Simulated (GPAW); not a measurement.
Runs of GPAW 26.7.0 on BN. Symmetry: P6_3/mmc, No. 194, hexagonal system. Conventional cell: a = 2.498 Å, b = 2.498 Å, c = 6.636 Å, α = 90.00°, β = 90.00°, γ = 120.00°. N (site symmetry -6m2) has 3 B at 1.44 Å as nearest neighbours. B (site symmetry -6m2) has 3 N at 1.44 Å as nearest neighbours. 

```csv
task,level,potentials or basis,cell,k mesh,cutoff (eV),smearing,maxiter,optimizer,fmax,max steps,convergence,gap on the mesh (eV),pressure (GPa),relaxed volume (Å³/atom),largest force (eV/Å)
relaxation of cell and atoms,PBEsol+D4,"PAW data sets generated in the run's folder for this functional, pw",relaxed,9 × 9 × 3,800,fermi-dirac 0.05 eV,150,BFGS,0.02 eV/Å,60,density=1e-05 forces=0.0001,(b),-0.2,8.51,0.01
relaxation of cell and atoms,PBEsol,"PAW data sets generated in the run's folder for this functional, pw",relaxed,9 × 9 × 3,800,fermi-dirac 0.05 eV,150,BFGS,0.02 eV/Å,60,density=1e-05 forces=0.0001,(c),0.0,(a),-
single point,LDA,"the program's PAW data sets (release 1.2.1) made for this functional, pw",as given,10 × 10 × 4,600,fermi-dirac 0.05 eV,120,-,-,-,default,4.04,-11.7,-,-
single point,PBE,"GPAW PAW data sets (gpaw-data 1.2.1), pw",as given,10 × 10 × 4,600,fermi-dirac 0.05 eV,120,-,-,-,default,4.24,-3.1,-,-
dielectric tensor,LDA,"the program's PAW data sets (release 1.2.1) made for this functional, pw",as given,10 × 10 × 4,600,fermi-dirac 0.001 eV,150,-,-,-,-,4.04,-,-,-
relaxation of cell and atoms,PBEsol+D3,"PAW data sets generated in the run's folder for this functional, pw",relaxed,9 × 9 × 3,800,fermi-dirac 0.05 eV,150,BFGS,0.02 eV/Å,60,density=1e-05 forces=0.0001,4.27,0.0,8.55,-
relaxation of cell and atoms,PBEsol+D3(BJ),"PAW data sets generated in the run's folder for this functional, pw",relaxed,9 × 9 × 3,800,fermi-dirac 0.05 eV,150,BFGS,0.02 eV/Å,60,density=1e-05 forces=0.0001,4.24,0.1,8.42,0.01
relaxation of cell and atoms,PBEsol+D3(BJ)+ATM,"PAW data sets generated in the run's folder for this functional, pw",relaxed,9 × 9 × 3,800,fermi-dirac 0.05 eV,150,BFGS,0.02 eV/Å,60,density=1e-05 forces=0.0001,4.27,0.0,8.52,-
dielectric tensor,PBE,"GPAW PAW data sets (gpaw-data 1.2.1), pw",as given,10 × 10 × 4,600,fermi-dirac 0.001 eV,150,-,-,-,-,4.24,-,-,-
```

Alike in all rows: no spin polarisation.

Task: Estimate the missing entries.

Result: (a) 9.00; (b) 4.26; (c) 4.33.

Caveats: an odd mesh through Γ misses points on the zone boundary, where band edges often lie (some runs); the real-space grid changes only in steps as the cell moves (some runs); this functional lacks dispersion, which binds the layers, so the pressure and a relaxed spacing across them are unreliable (some runs); the cutoff is short for stress and forces, so pressures can be off by a GPa or more (some runs); the long-wavelength limit can be off by a per cent or two (some runs).

Time and hardware: 9 timed runs behind this (inputs of 4 atoms) needed 8.6 s to 12 min of wall time each (median 92 s), on one thread of various Intel Xeon processors. For example: LDA single point, 8.6 s; PBE single point, 13 s; PBEsol cell relaxation, 34 s; PBEsol+D3(BJ) cell relaxation, 54 s; PBEsol+D3 cell relaxation, 92 s; PBEsol+D4 cell relaxation, 3.1 min. Each time covers all that its run computed. The hosts were shared, so the times are rough.
